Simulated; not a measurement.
Input and command of a plane-wave DFT calculation:

```yaml
crystal:
  lattice:
    - [3.902, 0.0, 0.0]
    - [0.0, 3.902, 0.0]
    - [0.0, 0.0, 3.902]
  atoms:
    - { symbol: Mn, position: [0.0, 0.5, 0.5], spin: 2.62 }
    - { symbol: Mn, position: [0.5, 0.0, 0.5], spin: 2.62 }
    - { symbol: Mn, position: [0.5, 0.5, 0.0], spin: 2.62 }
    - { symbol: Zn, position: [0.0, 0.0, 0.0] }
    - { symbol: "N", position: [0.5, 0.5, 0.5] }
basis:
  ecutwfc: 420
kpoints:
  mp_grid: { grid: [8, 8, 8] }
hamiltonian:
  xc: pbe
  dispersion: d3bj
scf:
  occupations: { method: gaussian, width: 0.1 }
output:
  forces: true
  stress: true
  eigenvalues: true
  populations: true
  write_density: true
  write_potential: true
  elf: true
  volumetric_format: npy
magnetization:
  spin_polarized: true
relax:
  adjacent_minimum: "off"
  f_tol: 0.02
  max_steps: 70
  cell: { stress_tol: 0.1 }
```

```bash
dft run input.yaml --threads 2 --pin off --max-ram 5120MiB --backend cpu --events-out ev --progress --plain --runs-dir out
```

Processor: Arm Neoverse V2, 2 threads, on a host shared with other jobs.

Estimate time, memory and problem size.

About 48 s on 2 threads of Arm Neoverse V2 (shared host), peak memory 0.47 GiB. It solves 42 bands at 35 k points (the mesh reduced by the symmetry that the task leaves, which can be less than the crystal's) with about 1021 plane waves (on the last cell), in 67 SCF iterations over 6 ionic steps.